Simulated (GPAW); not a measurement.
The system is Cu2O (Cuprite).

```xyz
6
Lattice="4.2600 0.0000 0.0000 0.0000 4.2600 0.0000 0.0000 0.0000 4.2600" Properties=species:S:1:pos:R:3 pbc="T T T"
Cu    3.1950    1.0650    3.1950
Cu    3.1950    3.1950    1.0650
Cu    1.0650    3.1950    3.1950
Cu    1.0650    1.0650    1.0650
O     2.1300    2.1300    2.1300
O     0.0000    0.0000    0.0000
```

```yaml
Program: GPAW 26.7.0
Task: relaxation of cell and atoms
Functional: BLYP
Potentials_or_basis: PAW data sets generated in the run's folder for this functional
Cutoff: 800 eV
Basis: pw
k_mesh: 6 × 6 × 6
Occupations: fermi-dirac, width 0.05 eV
Spin: no spin polarisation
```

At the start: pressure 8.8 GPa; volume 12.88 Å³/atom.

How do energy, volume and symmetry change on relaxing?

Over 4 steps the energy falls by 29.9 meV/atom and the volume is 13.85 Å³/atom (+7.5 %); space group Pn-3m (No. 224, to 0.05 Å).

The path:
```csv
step,energy change (eV),largest force (eV/Å),pressure (GPa),volume (Å³)
1,0.0000,0.0000,8.81,77.31
2,-0.0226,0.0000,8.10,77.70
3,-0.1764,0.0001,0.65,82.65
4,-0.1793,0.0000,0.06,83.13
```

Final structure:
```yaml
crystal:
  lattice:
    - [4.36426, 0.00000, 0.00000]
    - [0.00000, 4.36426, 0.00000]
    - [0.00000, 0.00000, 4.36426]
  atoms:
    - { symbol: Cu, position: [0.75000, 0.25000, 0.75000] }
    - { symbol: Cu, position: [0.75000, 0.75000, 0.25000] }
    - { symbol: Cu, position: [0.25000, 0.75000, 0.75000] }
    - { symbol: Cu, position: [0.25000, 0.25000, 0.25000] }
    - { symbol: O, position: [0.50000, 0.50000, 0.50000] }
    - { symbol: O, position: [0.00000, 0.00000, 0.00000] }
```

Caveat: with these Cu and Au data sets, volumes or pressures lay over 1.5 % or 2 GPa off other programs in two to four cells of ten; the real-space grid changes only in steps as the cell moves.

Timing: the BLYP cell relaxation behind this (6 atoms in its input) needed 4.9 min (wall time) on one thread of Arm Neoverse V2. The host was shared with other jobs.
